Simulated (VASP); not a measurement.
# ZrB (Fm-3m) in VASP: notebook

One crystal, ZrB, is run at these levels: PBE; tasks: equation of state.

Everything below comes from runs of VASP 6.6.1. Logs are shortened: lines on timing, memory, paths and dates and some standing lists are left out, and cuts for length are marked.

### 1 The structure

It takes space group Fm-3m (No. 225, cubic). Conventional cell: a = 4.906 Å, b = 4.906 Å, c = 4.906 Å, α = 90.00°, β = 90.00°, γ = 90.00°. Zr (site symmetry m-3m) is surrounded by 6 B at 2.45 Å. B (site symmetry m-3m) has 6 Zr at 2.45 Å as nearest neighbours.

### 2 Equation of state, PBE, 14.17 Å³/atom (a relaxed cell with its volume scaled by 0.96)

INCAR

```
SYSTEM = ZrB
PREC     = Accurate       ! precision mode
ENCUT    = 520            ! plane-wave cutoff, eV
EDIFF    = 1E-6           ! SCF threshold, eV
ISMEAR   = -1             ! smearing method
SIGMA    = 0.05           ! smearing width, eV
LREAL    = .False.        ! projectors in reciprocal space
LASPH    = .True.         ! aspherical terms in the spheres
NELM     = 60             ! most SCF steps
ALGO     = Normal         ! electronic algorithm
ISIF     = 2              ! what is computed and relaxed
LWAVE    = .False.        ! write WAVECAR
LCHARG   = .False.        ! write CHGCAR
GGA      = PE             ! functional
```

KPOINTS

```
Automatic mesh
0
Gamma
  8 8 8
  0 0 0
```

POSCAR

```
ZrB                                     
1.0
    0.0000000000      2.4199184545      2.4199184545
    2.4199184545      0.0000000000      2.4199184545
    2.4199184545      2.4199184545      0.0000000000
  Zr              B             
     1     1
Direct
     0.0000000000000000    0.0000000000000000    0.0000000000000000
     0.5000000000000000    0.5000000000000000    0.5000000000000000
```

Potentials or basis: VASP PAW PBE potentials, release 64 (Zr_sv, B).

Command:

```bash
cat potpaw_PBE.64/Zr_sv/POTCAR potpaw_PBE.64/B/POTCAR > POTCAR
mpirun -np 1 vasp_std > vasp.out
```

OUTCAR:

```text
SYSTEM = ZrB
   PREC = Accurate
   ENCUT = 520
   EDIFF = 1E-6
   ISMEAR = -1
   LREAL = .False.
   LASPH = .True.
   NELM = 60
   ISIF = 2
   GGA = PE

 ion  position               nearest neighbor table
   1  0.000  0.000  0.000-   2 2.42   2 2.42   2 2.42   2 2.42   2 2.42   2 2.42
   2  0.500  0.500  0.500-   1 2.42   1 2.42   1 2.42   1 2.42   1 2.42   1 2.42

  LATTYP: Found a face centered cubic cell.
 ALAT       =     4.8398369090

  Lattice vectors:

 A1 = (   0.0000000000,   2.4199184545,   2.4199184545)
 A2 = (   2.4199184545,   0.0000000000,   2.4199184545)
 A3 = (   2.4199184545,   2.4199184545,   0.0000000000)

Analysis of symmetry for initial positions (statically):
=====================================================================
 Subroutine PRICEL returns:
 Original cell was already a primitive cell.

 Routine SETGRP: Setting up the symmetry group for a
 face centered cubic supercell.

 Subroutine GETGRP returns: Found 48 space group operations
 (whereof 48 operations were pure point group operations)
 out of a pool of 48 trial point group operations.

The static configuration has the point symmetry O_h .

Analysis of symmetry for dynamics (positions and initial velocities):
=====================================================================
 Subroutine PRICEL returns:
 Original cell was already a primitive cell.

 Routine SETGRP: Setting up the symmetry group for a
 face centered cubic supercell.

 Subroutine GETGRP returns: Found 48 space group operations
 (whereof 48 operations were pure point group operations)
 out of a pool of 48 trial point group operations.

The dynamic configuration has the point symmetry O_h .

 Subroutine INISYM returns: Found 48 space group operations
 (whereof 48 operations are pure point group operations),
 and found     1 'primitive' translations

----------------------------------------------------------------------------------------

                                     Primitive cell

  volume of cell :      28.3421

  direct lattice vectors                    reciprocal lattice vectors
     0.000000000  2.419918454  2.419918454    -0.206618533  0.206618533  0.206618533
     2.419918454  0.000000000  2.419918454     0.206618533 -0.206618533  0.206618533
     2.419918454  2.419918454  0.000000000     0.206618533  0.206618533 -0.206618533

  length of vectors
     3.422281498  3.422281498  3.422281498     0.357873796  0.357873796  0.357873796

  position of ions in fractional coordinates (direct lattice)
     0.000000000  0.000000000  0.000000000
     0.500000000  0.500000000  0.500000000

  ion indices of the primitive-cell ions
   primitive index   ion index
                 1           1
                 2           2

----------------------------------------------------------------------------------------

 KPOINTS: Automatic mesh

Automatic generation of k-mesh.
 Grid dimensions read from file:
 generate k-points for:    8    8    8

 Generating k-lattice:

  Cartesian coordinates                     Fractional coordinates (reciprocal lattice)
    -0.025827317  0.025827317  0.025827317     0.125000000  0.000000000  0.000000000
     0.025827317 -0.025827317  0.025827317     0.000000000  0.125000000  0.000000000
     0.025827317  0.025827317 -0.025827317     0.000000000  0.000000000  0.125000000

  Length of vectors
     0.044734225  0.044734225  0.044734225

  Shift w.r.t. Gamma in fractional coordinates (k-lattice)
     0.000000000  0.000000000  0.000000000

 Subroutine IBZKPT returns following result:
 ===========================================

 Found     29 irreducible k-points:

 Following reciprocal coordinates:
            Coordinates               Weight
  0.000000  0.000000  0.000000      1.000000
  0.125000  0.000000  0.000000      8.000000
  0.250000  0.000000  0.000000      8.000000
  0.375000  0.000000  0.000000      8.000000
  0.500000  0.000000  0.000000      4.000000
  0.125000  0.125000  0.000000      6.000000
[... 16 lines left out ...]
  0.500000  0.250000  0.125000     48.000000
 -0.375000  0.250000  0.125000     24.000000
 [... further k-points ...]
   k-points           NKPTS =     29   k-points in BZ     NKDIM =     29   number of bands    NBANDS=     11
   number of dos      NEDOS =    301   number of ions     NIONS =      2
   total plane-waves  NPLWV =  21952
   dimension x,y,z NGX =    28 NGY =   28 NGZ =   28
   dimension x,y,z NGXF=    56 NGYF=   56 NGZF=   56
   ions per type =               1   1
   NGX,Y,Z   is equivalent  to a cutoff of  13.60, 13.60, 13.60 a.u.
   NGXF,Y,Z  is equivalent  to a cutoff of  27.20, 27.20, 27.20 a.u.
 SYSTEM =  ZrB
   PREC   = accura    normal or accurate (medium, high low for compatibility)
   ISTART =      0    job   : 0-new  1-cont  2-samecut
   ICHARG =      2    charge: 1-file 2-atom 10-const
   ISPIN  =      1    spin polarized calculation?
   LNONCOLLINEAR =      F non collinear calculations
   LSORBIT =      F    spin-orbit coupling
   LASPH  =      T    aspherical Exc in radial PAW
   ENCUT  =  520.0 eV  38.22 Ry    6.18 a.u.   6.36  6.36  6.36*2*pi/ulx,y,z
   NELM   =     60;   NELMIN=  2; NELMDL= -5     # of ELM steps
   EDIFF  = 0.1E-05   stopping-criterion for ELM
   LREAL  =      F    real-space projection
   EDIFFG = 0.1E-04   stopping-criterion for IOM
   NSW    =      0    number of steps for IOM
   IBRION =     -1    ionic relax: 0-MD 1-quasi-New 2-CG
   NFREE  =      0    steps in history (QN), initial steepest desc. (CG)
   ISIF   =      2    stress and relaxation
   ISYM   =      2    0-nonsym 1-usesym 2-fastsym
   POTIM  = 0.5000    time-step for ionic-motion
   TEBEG  =    0.0;   TEEND  =   0.0 temperature during run
   PSTRESS=    0.0 pullay stress
   NELECT =      15.0000    total number of electrons
   NUPDOWN=      -1.0000    fix difference up-down
   EMIN   =  10.00;   EMAX   =-10.00  energy-range for DOS
   EFERMI =   0.00;   METHOD = LEGACY
   ISMEAR =    -1;   SIGMA  =   0.05  broadening in eV -4-tet -1-fermi 0-gaus
   EFERMI_NEDOS =   21; number of points for ismear=-14 and -15
   IALGO  =     38    algorithm
   IMIX   =      4    mixing-type and parameters
     AMIX     =   0.40;   BMIX     =  1.00
     AMIX_MAG =   1.60;   BMIX_MAG =  1.00
  volume/ion in A,a.u.               =      14.17        95.63
  Fermi-wavevector in a.u.,A,eV,Ry     =   1.324223  2.502419 23.858728  1.753567
  Thomas-Fermi vector in A             =   2.453774
   LORBIT       =      0    0 simple, 1 ext, 2 COOP (PROOUT), +10 PAW based schemes
   GGA     = PE    functional components
   LHFCALC =     F    Hartree Fock is set to
   AEXX    =    0.0000 exact exchange contribution
   IVDW    =     0    specifies the selected vdW correction
   LEPSILON=     F    determine dielectric tensor
   LRPA    =     F    only Hartree local field effects (RPA)
 non-spin polarized calculation
  energy-cutoff  :      520.00
  volume of cell :       28.34
 maximum number of plane-waves:       778
 NGX is ok and might be reduce to    28
   NGX = 13   NGY = 13   NGZ = 13

 number of electron      15.0000000 magnetization

 Free energy of the ion-electron system (eV)
  ---------------------------------------------------
  ext. energy  EPLUGINS =         0.00000000
  ---------------------------------------------------
  free energy    TOTEN  =       -15.97789432 eV

  energy without entropy =      -15.96717713  energy(sigma->0) =      -15.97253573

 E-fermi :   7.8510     XC(G=0): -11.6554

 val. band max:        7.7989148499   @ k =   0.5000   0.2500   0.0000
 cond. band min:       7.8975796291   @ k =   0.3750   0.2500   0.1250
 fundamental gap:      0.0986647792
 Fermi energy:         7.8510059432

 k-point     1 :       0.0000    0.0000    0.0000
  band No.  band energies     occupation
      1     -39.4829      2.00000
      2     -17.2943      2.00000
      3     -17.2943      2.00000
      4     -17.2943      2.00000
      5      -0.2961      2.00000
      6       9.6153      0.00000
      7       9.6153      0.00000
      8       9.6153      0.00000
      9      11.0983      0.00000
     10      11.0983      0.00000
     11      11.3498      0.00000

 k-point     2 :       0.1250    0.0000    0.0000
  band No.  band energies     occupation
      1     -39.4728      2.00000
      2     -17.3903      2.00000
      3     -17.3039      2.00000
      4     -17.3039      2.00000
      5       0.0639      2.00000
      6       8.6136      0.00000
      7       9.0719      0.00000
      8       9.0719      0.00000
      9      10.2288      0.00000
     10      10.2288      0.00000
     11      11.7558      0.00000

 k-point     3 :       0.2500    0.0000    0.0000
  band No.  band energies     occupation
      1     -39.4483      2.00000
      2     -17.6149      2.00000
      3     -17.3268      2.00000
      4     -17.3268      2.00000
      5       1.0391      2.00000
      6       6.9606      2.00000
      7       7.7533      1.75195
      8       7.7533      1.75195
      9      11.0420      0.00000
     10      11.0420      0.00000
     11      12.2576      0.00000
[... 267 lines left out ...]
 k-point    23 :       0.5000    0.2500    0.1250
  band No.  band energies     occupation
      1     -39.4099      2.00000
      2     -17.7768      2.00000
      3     -17.5083      2.00000
      4     -17.3946      2.00000
      5       2.5266      2.00000
      6       5.3643      2.00000
      7       6.9118      2.00000
      8       7.3417      1.99992
      9      11.2125      0.00000
     10      13.1374      0.00000
     11      13.8714      0.00000

 k-point    24 :      -0.3750    0.2500    0.1250
  band No.  band energies     occupation
      1     -39.4017      2.00000
      2     -17.8272      2.00000
      3     -17.5251      2.00000
      4     -17.4137      2.00000
      5       3.0074      2.00000
      6       4.9446      2.00000
      7       6.8175      2.00000
      8       7.1456      2.00000
      9      12.3089      0.00000
     10      12.3962      0.00000
     11      13.8279      0.00000

 [... further k-points ...]

------------------------ aborting loop because EDIFF is reached ----------------------------------------

  FORCE on cell =-STRESS in cart. coord.  units (eV):
  Direction    XX          YY          ZZ          XY          YZ          ZX
  --------------------------------------------------------------------------------------
  -------------------------------------------------------------------------------------
  Total        1.2493310      1.2493310      1.2493310      0.0000000     -0.0000000     -0.0000000
  in kB       70.6245823     70.6245823     70.6245823      0.0000000     -0.0000000     -0.0000000
  external PRESSURE =      70.6245823 kB  Pullay stress =       0.0000000 kB

 VOLUME and BASIS-vectors are now :
 -----------------------------------------------------------------------------
  energy-cutoff  :      520.00
  volume of cell :       28.34
      direct lattice vectors                 reciprocal lattice vectors
     0.000000000  2.419918454  2.419918454    -0.206618533  0.206618533  0.206618533
     2.419918454  0.000000000  2.419918454     0.206618533 -0.206618533  0.206618533
     2.419918454  2.419918454  0.000000000     0.206618533  0.206618533 -0.206618533

 POSITION                                       TOTAL-FORCE (eV/Angst)
 -----------------------------------------------------------------------------------
      0.00000      0.00000      0.00000         0.000000     -0.000000      0.000000
      2.41992      2.41992      2.41992        -0.000000      0.000000     -0.000000
 -----------------------------------------------------------------------------------
    total drift:                               -0.000000      0.000000      0.000000

  FREE ENERGIE OF THE ION-ELECTRON SYSTEM (eV)
  ---------------------------------------------------
  free  energy   TOTEN  =       -15.9778943212 eV

  energy  without entropy=      -15.9671771339  energy(sigma->0) =      -15.97253573
```

It took 8.6 s on 1 thread of Intel Xeon Platinum 8375C at 2.90GHz (Ice Lake), shared host; peak memory 0.16 GiB.

Results:

- Free energy: -15.9779 eV
- Pressure: 7.1 GPa
- Band gap on the k mesh: none (metal or under the smearing width)

### 3 Equation of state, PBE, 14.47 Å³/atom (a relaxed cell with its volume scaled by 0.98)

INCAR is that of step 2.

KPOINTS is that of step 2.

POSCAR

```
ZrB                                     
1.0
    0.0000000000      2.4366080747      2.4366080747
    2.4366080747      0.0000000000      2.4366080747
    2.4366080747      2.4366080747      0.0000000000
  Zr              B             
     1     1
Direct
     0.0000000000000000    0.0000000000000000    0.0000000000000000
     0.5000000000000000    0.5000000000000000    0.5000000000000000
```

Potentials or basis: VASP PAW PBE potentials, release 64 (Zr_sv, B).

Command:

```bash
cat potpaw_PBE.64/Zr_sv/POTCAR potpaw_PBE.64/B/POTCAR > POTCAR
mpirun -np 1 vasp_std > vasp.out
```

Wall time 8.5 s (1 thread of Intel Xeon Platinum 8375C at 2.90GHz (Ice Lake), shared host); peak memory 0.16 GiB.

The run converged. Its results:

| Property | Result |
| --- | --- |
| Free energy | -15.9973 eV |
| Pressure | 3.3 GPa |
| Band gap on the k mesh | none (metal or under the smearing width) |

### 4 Equation of state, PBE, 14.76 Å³/atom

INCAR is that of step 3.

KPOINTS is that of step 3.

POSCAR

```
ZrB                                     
1.0
    0.0000000000      2.4530721422      2.4530721422
    2.4530721422      0.0000000000      2.4530721422
    2.4530721422      2.4530721422      0.0000000000
  Zr              B             
     1     1
Direct
     0.0000000000000000    0.0000000000000000    0.0000000000000000
     0.5000000000000000    0.5000000000000000    0.5000000000000000
```

Command:

```bash
cat potpaw_PBE.64/Zr_sv/POTCAR potpaw_PBE.64/B/POTCAR > POTCAR
mpirun -np 1 vasp_std > vasp.out
```

Wall time 11 s (1 thread of Intel Xeon Platinum 8375C at 2.90GHz (Ice Lake), shared host); peak memory 0.15 GiB.

The run converged. Its results:

- Free energy: -16.0037 eV
- Pressure: 0.0 GPa
- Band gap on the k mesh: none (metal or under the smearing width)

### 5 Equation of state, PBE, 15.06 Å³/atom (a relaxed cell with its volume scaled by 1.02)

INCAR is that of step 4.

KPOINTS is that of step 4.

POSCAR

```
ZrB                                     
1.0
    0.0000000000      2.4693181265      2.4693181265
    2.4693181265      0.0000000000      2.4693181265
    2.4693181265      2.4693181265      0.0000000000
  Zr              B             
     1     1
Direct
     0.0000000000000000    0.0000000000000000    0.0000000000000000
     0.5000000000000000    0.5000000000000000    0.5000000000000000
```

Command:

```bash
cat potpaw_PBE.64/Zr_sv/POTCAR potpaw_PBE.64/B/POTCAR > POTCAR
mpirun -np 1 vasp_std > vasp.out
```

It took 11 s on 1 thread of Intel Xeon Platinum 8375C at 2.90GHz (Ice Lake), shared host; peak memory 0.16 GiB.

It converged, with:

| Item | Value |
| --- | --- |
| Free energy | -15.9983 eV |
| Pressure | -3.1 GPa |
| Band gap on the k mesh | none (metal or under the smearing width) |

### 6 Equation of state, PBE, 15.35 Å³/atom (a relaxed cell with its volume scaled by 1.04)

INCAR is that of step 5.

KPOINTS is that of step 5.

POSCAR

```
ZrB                                     
1.0
    0.0000000000      2.4853531091      2.4853531091
    2.4853531091      0.0000000000      2.4853531091
    2.4853531091      2.4853531091      0.0000000000
  Zr              B             
     1     1
Direct
     0.0000000000000000    0.0000000000000000    0.0000000000000000
     0.5000000000000000    0.5000000000000000    0.5000000000000000
```

Potentials or basis: VASP PAW PBE potentials, release 64 (Zr_sv, B).

Command:

```bash
cat potpaw_PBE.64/Zr_sv/POTCAR potpaw_PBE.64/B/POTCAR > POTCAR
mpirun -np 1 vasp_std > vasp.out
```

Wall time 12 s (1 thread of Intel Xeon Platinum 8375C at 2.90GHz (Ice Lake), shared host); peak memory 0.16 GiB.

The run converged. Its results:

| Item | Value |
| --- | --- |
| Free energy | -15.9821 eV |
| Pressure | -5.8 GPa |
| Band gap on the k mesh | none (metal or under the smearing width) |

### 7 Equation of state, PBE

No new run: the results of the series are fitted here.

What came out:

```yaml
Equilibrium_volume: 14.77 Å³/atom
Bulk_modulus: 160 GPa
Pressure_derivative_of_the_bulk_modulus: "4.0 (rough: it moves with the points fitted)"
```

Energy against volume, from the lowest point:
```csv
volume (Å³/atom),energy (meV/atom)
14.171,12.91
14.466,3.19
14.762,0.00
15.057,2.73
15.352,10.82
```

### 8 For comparison

An earlier run on the cell as given: functional PBEsol; potentials or basis VASP PAW PBE potentials, release 64 (Zr_sv, B); cutoff 520 eV; k mesh 10 × 10 × 10; occupations fermi-dirac, width 0.05 eV; no spin polarisation.

* Pressure: 29.5 GPa
* Band gap on the k mesh: none (metal or under the smearing width)
